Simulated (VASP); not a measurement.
# WS2 (R3m) in VASP: further runs

Runs on WS2. Level: LDA. Tasks: relaxation of cell and atoms.

Everything below comes from runs of VASP 6.6.1. Logs are shortened: lines on timing, memory, paths and dates and some standing lists are left out, and cuts for length are marked.

**1. Starting point**

It takes space group R3m (No. 160, trigonal). Conventional cell: a = 3.158 Å, b = 3.158 Å, c = 18.490 Å, α = 90.00°, β = 90.00°, γ = 120.00°. W (site symmetry 3m) has 6 S at 2.39 to 2.42 Å as nearest neighbours. S (site symmetry 3m) has 3 W at 2.39 Å as nearest neighbours. S (site symmetry 3m) has 3 W at 2.42 Å as nearest neighbours.

Measurements of this composition are mostly on another form, of space group No. 194.

**2. Relaxation of cell and atoms, LDA**

INCAR reads:

```
SYSTEM = WS2
PREC     = Accurate       ! precision mode
ENCUT    = 350            ! plane-wave cutoff, eV
EDIFF    = 1E-7           ! SCF threshold, eV
ISMEAR   = 0              ! smearing method
SIGMA    = 0.02           ! smearing width, eV
LREAL    = .FALSE.        ! projectors in reciprocal space
LASPH    = .TRUE.         ! aspherical terms in the spheres
NELM     = 60             ! most SCF steps
ALGO     = Normal         ! electronic algorithm
ISIF     = 3              ! what is computed and relaxed
LWAVE    = .FALSE.        ! write WAVECAR
LCHARG   = .FALSE.        ! write CHGCAR
IBRION   = 2              ! ionic algorithm
NSW      = 80             ! ionic steps
EDIFFG   = -0.002         ! ionic threshold
```

KPOINTS reads:

```
regular mesh
0
G
  6 6 6
  0 0 0
```

POSCAR reads:

```
WS2
1.0
    1.5790000000      0.9116360800      6.1633333300
   -1.5790000000      0.9116360800      6.1633333300
    0.0000000000     -1.8232721500      6.1633333300
W S
1 2
Direct
    0.0000000000      0.0000000000      0.0000000000
    0.2497000000      0.2497000000      0.2497000000
    0.4190000000      0.4190000000      0.4190000000
```

Potentials or basis: VASP PAW LDA potentials, release 64 (W_sv, S).

On the command line:

```sh
$ cat potpaw_LDA.64/W_sv/POTCAR potpaw_LDA.64/S/POTCAR > POTCAR
$ mpirun -np 1 vasp_std > vasp.out
```

OUTCAR:

```text
SYSTEM = WS2
   PREC = Accurate
   ENCUT = 350
   EDIFF = 1E-7
   ISMEAR = 0
   LREAL = .FALSE.
   LASPH = .TRUE.
   NELM = 60
   ISIF = 3
   IBRION = 2
   NSW = 80
   EDIFFG = -0.002

 ion  position               nearest neighbor table
   1  0.000  0.000  0.000-   2 2.39   2 2.39   2 2.39   3 2.42   3 2.42   3 2.42
   2  0.250  0.250  0.250-   1 2.39   1 2.39   1 2.39
   3  0.419  0.419  0.419-   1 2.42   1 2.42   1 2.42

  LATTYP: Found a trigonal (rhomboedric) cell.
 ALAT       =     6.4273633069
 COS(alpha) =     0.8792940833

  Lattice vectors:

 A1 = (   1.5790000000,   0.9116360800,   6.1633333300)
 A2 = (  -1.5790000000,   0.9116360800,   6.1633333300)
 A3 = (   0.0000000000,  -1.8232721500,   6.1633333300)

Analysis of symmetry for initial positions (statically):
=====================================================================
 Subroutine PRICEL returns:
 Original cell was already a primitive cell.

 Routine SETGRP: Setting up the symmetry group for a
 trigonal (rhombohedral) supercell.

 Subroutine GETGRP returns: Found  6 space group operations
 (whereof  6 operations were pure point group operations)
 out of a pool of 12 trial point group operations.

The static configuration has the point symmetry C_3v.

Analysis of symmetry for dynamics (positions and initial velocities):
=====================================================================
 Subroutine PRICEL returns:
 Original cell was already a primitive cell.

 Routine SETGRP: Setting up the symmetry group for a
 trigonal (rhombohedral) supercell.

 Subroutine GETGRP returns: Found  6 space group operations
 (whereof  6 operations were pure point group operations)
 out of a pool of 12 trial point group operations.

The dynamic configuration has the point symmetry C_3v.

 Subroutine INISYM returns: Found  6 space group operations
 (whereof  6 operations are pure point group operations),
 and found     1 'primitive' translations

----------------------------------------------------------------------------------------

                                     Primitive cell

  volume of cell :      53.2317

  direct lattice vectors                    reciprocal lattice vectors
     1.579000000  0.911636080  6.163333330     0.316656111  0.182821491  0.054083288
    -1.579000000  0.911636080  6.163333330    -0.316656111  0.182821491  0.054083288
     0.000000000 -1.823272150  6.163333330     0.000000000 -0.365642982  0.054083288

  length of vectors
     6.427363307  6.427363307  6.427363306     0.369621147  0.369621147  0.369621147

  position of ions in fractional coordinates (direct lattice)
     0.000000000  0.000000000  0.000000000
     0.249700000  0.249700000  0.249700000
     0.419000000  0.419000000  0.419000000

  ion indices of the primitive-cell ions
   primitive index   ion index
                 1           1
                 2           2
                 3           3

----------------------------------------------------------------------------------------

 KPOINTS: regular mesh

Automatic generation of k-mesh.
 Grid dimensions read from file:
 generate k-points for:    6    6    6

 Generating k-lattice:

  Cartesian coordinates                     Fractional coordinates (reciprocal lattice)
     0.052776019  0.030470248  0.009013881     0.166666667  0.000000000  0.000000000
    -0.052776019  0.030470248  0.009013881     0.000000000  0.166666667  0.000000000
     0.000000000 -0.060940497  0.009013881     0.000000000  0.000000000  0.166666667

  Length of vectors
     0.061603525  0.061603525  0.061603524

  Shift w.r.t. Gamma in fractional coordinates (k-lattice)
     0.000000000  0.000000000  0.000000000

 Subroutine IBZKPT returns following result:
 ===========================================

 Found     32 irreducible k-points:

 Following reciprocal coordinates:
            Coordinates               Weight
  0.000000  0.000000  0.000000      1.000000
  0.166667 -0.000000 -0.000000      6.000000
  0.333333 -0.000000  0.000000      6.000000
  0.500000 -0.000000  0.000000      3.000000
  0.166667  0.166667 -0.000000      6.000000
  0.333333  0.166667  0.000000     12.000000
[... 16 lines left out ...]
  0.500000  0.500000  0.166667      6.000000
 -0.333333  0.500000  0.166667     12.000000
 [... further k-points ...]
   k-points           NKPTS =     32   k-points in BZ     NKDIM =     32   number of bands    NBANDS=     17
   number of dos      NEDOS =    301   number of ions     NIONS =      3
   total plane-waves  NPLWV =  64000
   dimension x,y,z NGX =    40 NGY =   40 NGZ =   40
   dimension x,y,z NGXF=    80 NGYF=   80 NGZF=   80
   ions per type =               1   2
   NGX,Y,Z   is equivalent  to a cutoff of  10.35, 10.35, 10.35 a.u.
   NGXF,Y,Z  is equivalent  to a cutoff of  20.69, 20.69, 20.69 a.u.
 SYSTEM =  WS2
   PREC   = accura    normal or accurate (medium, high low for compatibility)
   ISTART =      0    job   : 0-new  1-cont  2-samecut
   ICHARG =      2    charge: 1-file 2-atom 10-const
   ISPIN  =      1    spin polarized calculation?
   LNONCOLLINEAR =      F non collinear calculations
   LSORBIT =      F    spin-orbit coupling
   LASPH  =      T    aspherical Exc in radial PAW
   ENCUT  =  350.0 eV  25.72 Ry    5.07 a.u.   9.80  9.80  9.80*2*pi/ulx,y,z
   NELM   =     60;   NELMIN=  2; NELMDL= -5     # of ELM steps
   EDIFF  = 0.1E-06   stopping-criterion for ELM
   LREAL  =      F    real-space projection
   EDIFFG = -.2E-02   stopping-criterion for IOM
   NSW    =     80    number of steps for IOM
   IBRION =      2    ionic relax: 0-MD 1-quasi-New 2-CG
   NFREE  =      1    steps in history (QN), initial steepest desc. (CG)
   ISIF   =      3    stress and relaxation
   ISYM   =      2    0-nonsym 1-usesym 2-fastsym
   POTIM  = 0.5000    time-step for ionic-motion
   TEBEG  =    0.0;   TEEND  =   0.0 temperature during run
   PSTRESS=    0.0 pullay stress
   NELECT =      26.0000    total number of electrons
   NUPDOWN=      -1.0000    fix difference up-down
   EMIN   =  10.00;   EMAX   =-10.00  energy-range for DOS
   EFERMI =   0.00;   METHOD = LEGACY
   ISMEAR =     0;   SIGMA  =   0.02  broadening in eV -4-tet -1-fermi 0-gaus
   EFERMI_NEDOS =   21; number of points for ismear=-14 and -15
   IALGO  =     38    algorithm
   IMIX   =      4    mixing-type and parameters
     AMIX     =   0.40;   BMIX     =  1.00
     AMIX_MAG =   1.60;   BMIX_MAG =  1.00
  volume/ion in A,a.u.               =      17.74       119.74
  Fermi-wavevector in a.u.,A,eV,Ry     =   1.289266  2.436359 22.615687  1.662206
  Thomas-Fermi vector in A             =   2.421169
   LORBIT       =      0    0 simple, 1 ext, 2 COOP (PROOUT), +10 PAW based schemes
   GGA     = CA    functional components
   LHFCALC =     F    Hartree Fock is set to
   AEXX    =    0.0000 exact exchange contribution
   IVDW    =     0    specifies the selected vdW correction
   LEPSILON=     F    determine dielectric tensor
   LRPA    =     F    only Hartree local field effects (RPA)
 conjugate gradient relaxation of ions
 non-spin polarized calculation
 Gauss-broadening in eV      SIGMA  =   0.02
  energy-cutoff  :      350.00
  volume of cell :       53.23
 maximum number of plane-waves:       801
   NGX = 19   NGY = 19   NGZ = 19

--------------------------------------- Ionic step        1  -------------------------------------------

 number of electron      26.0000003 magnetization

 Free energy of the ion-electron system (eV)
  ---------------------------------------------------
  ext. energy  EPLUGINS =         0.00000000
  ---------------------------------------------------
  free energy    TOTEN  =       -26.23733923 eV

  energy without entropy =      -26.23733923  energy(sigma->0) =      -26.23733923

------------------------ aborting loop because EDIFF is reached ----------------------------------------

  FORCE on cell =-STRESS in cart. coord.  units (eV):
  Direction    XX          YY          ZZ          XY          YZ          ZX
  --------------------------------------------------------------------------------------
  -------------------------------------------------------------------------------------
  Total       -1.1745620     -1.1745620     -1.0025788      0.0000000     -0.0000000      0.0000000
  in kB      -35.3521614    -35.3521615    -30.1757837      0.0000000     -0.0000000      0.0000000
  external PRESSURE =     -33.6267022 kB  Pullay stress =       0.0000000 kB
[... 92 lines left out ...]
  FREE ENERGIE OF THE ION-ELECTRON SYSTEM (eV)
  ---------------------------------------------------
  free  energy   TOTEN  =       -26.2529021991 eV

  energy  without entropy=      -26.2529021991  energy(sigma->0) =      -26.25290220

[... ionic steps 4 to 19 ...]

--------------------------------------- Ionic step       20  -------------------------------------------

 number of electron      25.9999998 magnetization

------------------------ aborting loop because EDIFF is reached ----------------------------------------

  FORCE on cell =-STRESS in cart. coord.  units (eV):
  Direction    XX          YY          ZZ          XY          YZ          ZX
  --------------------------------------------------------------------------------------
  -------------------------------------------------------------------------------------
  Total        0.0074313      0.0074313      0.0013468      0.0000000      0.0000000      0.0000000
  in kB        0.2321415      0.2321415      0.0420707      0.0000000      0.0000000      0.0000000
  external PRESSURE =       0.1687846 kB  Pullay stress =       0.0000000 kB
[... 59 lines left out ...]
  energy  without entropy=      -26.2566990389  energy(sigma->0) =      -26.25669904

--------------------------------------- Ionic step       22  -------------------------------------------

 number of electron      25.9999998 magnetization

 Free energy of the ion-electron system (eV)
  ---------------------------------------------------
  ext. energy  EPLUGINS =         0.00000000
  ---------------------------------------------------
  free energy    TOTEN  =       -26.25669938 eV

  energy without entropy =      -26.25669938  energy(sigma->0) =      -26.25669938

 E-fermi :   8.1718     XC(G=0): -11.4491

 val. band max:        7.8868344278   @ k =   0.5000   0.5000   0.5000
 cond. band min:       8.7561511025   @ k =  -0.1667   0.1667   0.0000
 fundamental gap:      0.8693166747
 Fermi energy:         8.1718206568

 k-point     1 :       0.0000    0.0000    0.0000
  band No.  band energies     occupation
      1     -66.3261      2.00000
      2     -30.8891      2.00000
      3     -30.6664      2.00000
      4     -30.6664      2.00000
      5      -7.9327      2.00000
      6      -5.7907      2.00000
[... 9 lines left out ...]
     16      10.4214      0.00000
     17      10.4214      0.00000
[... 443 lines left out ...]
      1     -66.3039      2.00000
      2     -31.0211      2.00000
      3     -30.8146      2.00000
      4     -30.8127      2.00000
      5      -5.4132      2.00000
      6      -5.3298      2.00000
[... 9 lines left out ...]
     16      10.8873      0.00000
     17      12.0385      0.00000

 [... further k-points ...]

------------------------ aborting loop because EDIFF is reached ----------------------------------------

  FORCE on cell =-STRESS in cart. coord.  units (eV):
  Direction    XX          YY          ZZ          XY          YZ          ZX
  --------------------------------------------------------------------------------------
  -------------------------------------------------------------------------------------
  Total        0.0043814      0.0043814     -0.0011346      0.0000000     -0.0000000      0.0000000
  in kB        0.1368572      0.1368572     -0.0354417      0.0000000     -0.0000000      0.0000000
  external PRESSURE =       0.0794242 kB  Pullay stress =       0.0000000 kB
[... 18 lines left out ...]
  FREE ENERGIE OF THE ION-ELECTRON SYSTEM (eV)
  ---------------------------------------------------
  free  energy   TOTEN  =       -26.2566993825 eV

  energy  without entropy=      -26.2566993825  energy(sigma->0) =      -26.25669938

 reached required accuracy - stopping structural energy minimisation
```

Run time: 7.2 min. Hardware: 1 thread of Intel Xeon Platinum 8259CL at 2.50GHz (Skylake/Cascade Lake), shared host; peak memory 0.2 GiB.

What came out:

```
Free energy                            : -26.2567 eV
Relaxed volume                         : 17.10 Å³/atom
Relaxed cell                           : a = 6.304 Å, b = 6.304 Å, c = 6.304 Å, α = 28.77°, β = 28.77°, γ = 28.77°
Space group after relaxing (to 0.05 Å) : R3m (No. 160)
Energy gained by relaxing              : 6.5 meV/atom
Ionic steps                            : 22
Pressure after relaxing                : 0.0 GPa
Band gap on the k mesh                 : 0.87 eV, indirect (least direct gap 1.97 eV)
```

Step by step:
| step | energy change (eV) | largest force (eV/Å) | pressure (GPa) | volume (Å³) |
| --- | --- | --- | --- | --- |
| 1 | 0.0000 | 0.5851 | -3.36 | 53.23 |
| 2 | 0.0468 | 1.4548 | 8.00 | 50.41 |
| 3 | -0.0156 | 0.2394 | 0.12 | 52.26 |
| 4 | -0.0156 | 0.2425 | 0.19 | 52.24 |
| 5 | -0.0162 | 0.2392 | -0.48 | 52.21 |
| 6 | -0.0170 | 0.0998 | -0.20 | 52.22 |
| 7 | -0.0175 | 0.0335 | -0.12 | 52.08 |
| 8 | -0.0175 | 0.0356 | -0.12 | 52.06 |
| 9 | -0.0178 | 0.0546 | 0.15 | 51.91 |
| 10 | -0.0181 | 0.0870 | 0.60 | 51.65 |
| 11 | -0.0182 | 0.0824 | 0.57 | 51.64 |
| 12 | -0.0185 | 0.0757 | 0.49 | 51.59 |
| 13 | -0.0189 | 0.0609 | 0.35 | 51.49 |
| 14 | -0.0193 | 0.0626 | 0.06 | 51.28 |
| 15 | -0.0193 | 0.0307 | 0.02 | 51.29 |
| 16 | -0.0194 | 0.0060 | -0.02 | 51.30 |
| 17 | -0.0194 | 0.0064 | -0.02 | 51.30 |
| 18 | -0.0194 | 0.0022 | 0.00 | 51.29 |
| 19 | -0.0194 | 0.0010 | 0.02 | 51.29 |
| 20 | -0.0194 | 0.0009 | 0.02 | 51.29 |
| 21 | -0.0194 | 0.0013 | 0.02 | 51.29 |
| 22 | -0.0194 | 0.0010 | 0.01 | 51.29 |

Final structure:
```xyz
3
Lattice="1.5658 0.9040 6.0390 -1.5658 0.9040 6.0390 0.0000 -1.8081 6.0390" Properties=species:S:1:pos:R:3 pbc="T T T"
W     0.0000    0.0000    0.0119
S     0.0000    0.0000    4.4896
S     0.0000    0.0000    7.6133
```

Caveat: spin-orbit coupling is left out, which moves the levels of the heavy elements. LDA usually gives volumes a few per cent too small.

**3. Relaxation of cell and atoms, LDA**

This run uses another cell than the first one, of 17.10 Å³/atom, 0.964 times its volume.

INCAR is that of step 2.

KPOINTS is that of step 2.

POSCAR reads:

```
WS2                                     
1.0
    1.5658492505      0.9040434911      6.0389587355
   -1.5658492505      0.9040434911      6.0389587355
   -0.0000000000     -1.8080869725      6.0389587355
  W               S             
     1     2
Direct
     0.0006555948294776    0.0006555948294776    0.0006555948295838
     0.2478109938256997    0.2478109938256997    0.2478109938256936
     0.4202334113448165    0.4202334113448165    0.4202334113447165
```

Potentials or basis: VASP PAW LDA potentials, release 64 (W_sv, S).

On the command line:

```sh
$ cat potpaw_LDA.64/W_sv/POTCAR potpaw_LDA.64/S/POTCAR > POTCAR
$ mpirun -np 1 vasp_std > vasp.out
```

It took 3.6 min on 1 thread of Intel Xeon Platinum 8259CL at 2.50GHz (Skylake/Cascade Lake), shared host; peak memory 0.2 GiB.

The run converged. Its results:

| Property | Result |
| --- | --- |
| Free energy | -26.2548 eV |
| Relaxed volume | 17.08 Å³/atom |
| Relaxed cell | a = 6.298 Å, b = 6.298 Å, c = 6.298 Å, α = 28.79°, β = 28.79°, γ = 28.79° |
| Space group after relaxing (to 0.05 Å) | R3m (No. 160) |
| Energy gained by relaxing | 0.0 meV/atom |
| Ionic steps | 12 |
| Pressure after relaxing | 0.0 GPa |
| Band gap on the k mesh | 0.86 eV, indirect (least direct gap 1.97 eV) |

Final structure:
```
CELL_PARAMETERS angstrom
1.56588 0.90406 6.03286
-1.56588 0.90406 6.03286
0.00000 -1.80812 6.03286
ATOMIC_POSITIONS crystal
W 0.00066 0.00066 0.00066
S 0.24774 0.24774 0.24774
S 0.42031 0.42031 0.42031
```

Levels at points of the mesh, in eV from the valence-band top:
```tsv
k point	band 11	band 12	band 13	band 14	band 15	band 16
(0.00, 0.00, 0.00)	-2.37	-1.47	-1.42	2.17	2.17	2.53
(0.50, 0.00, 0.00)	-2.63	-1.83	-1.80	2.30	2.51	3.60
(0.50, 0.50, 0.00)	-3.35	-2.06	-1.63	2.25	2.69	3.13
(0.50, 0.50, 0.50)	-2.32	-2.32	0.00	2.28	2.28	2.36
```

Caveat: spin-orbit coupling is left out, which moves the levels of the heavy elements.
